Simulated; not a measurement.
**How much do the gradients of InSb depend on the method?**

Cell: an entry of the Crystallography Open Database (COD), ions relaxed with PBE at fixed cell.

```yaml
crystal:
  lattice:
    - [5.35700, 0.00000, 0.00000]
    - [0.00000, 5.71200, 0.00000]
    - [0.00000, 0.00000, 3.06300]
  atoms:
    - { symbol: In, position: [0.00000, 0.00000, 0.17224] }
    - { symbol: In, position: [0.50000, 0.50000, 0.82776] }
    - { symbol: Sb, position: [0.50000, 0.00000, 0.71496] }
    - { symbol: Sb, position: [0.00000, 0.50000, 0.28504] }
```

Atoms are numbered from 1 in the order listed; like atoms form one site, named after its first atom.

First run. The numbers come from a DFT calculation (PBE, plane waves and PAW, scalar-relativistic, 420 eV cutoff, Γ-centred 9×8×15 k-points, Fermi–Dirac smearing 0.05 eV).

```
site  atom  V_zz (10²¹ V/m²)     η
  In     1             -5.66  0.35
  Sb     3             12.03  0.95
```

Second run. The same atoms and settings, except that the functional is LDA.

Question: What does the second run give?

Answer: 

| site | atom | V_zz | η | change of V_zz |
| --- | --- | --- | --- | --- |
| In | 1 | -5.71 | 0.28 | -0.05 |
| Sb | 3 | 11.93 | 0.91 | -0.10 |

The largest change of V_zz is on Sb, from 12.03 to 11.93. In per cent, |V_zz| changes by +1 on In, -1 on Sb (all sites that start above 2).

With no gap above 0.1 eV, as in a metal, the gradients can converge slowly in k. Without spin–orbit coupling (the program notes it for In and Sb) the gradients can shift by some per cent, and by up to a factor of two, as the program warns.
For the first run: At this cell the PBE pressure is 14 GPa, so with PBE the cell would grow if it were relaxed. The entry's cell may itself be off. With these PAW files V_zz is typically within 2 to 3 % of all-electron values, but misses above 10 % occur on Sb.
For the second run: At this cell the LDA pressure is 8 GPa, so with LDA the cell would grow if it were relaxed.

Of two timed runs behind this (inputs of 4 atoms), the shorter took 45 s of wall time and the longer 2.3 min, on one thread of Intel Xeon Platinum 8259CL (Skylake/Cascade Lake). Launch command: `dft run input.yaml --threads 1 --pin off --max-ram 3072MiB --backend cpu --events-out ev --progress --plain --runs-dir out`. The hosts were shared with other jobs. The program was a development build.
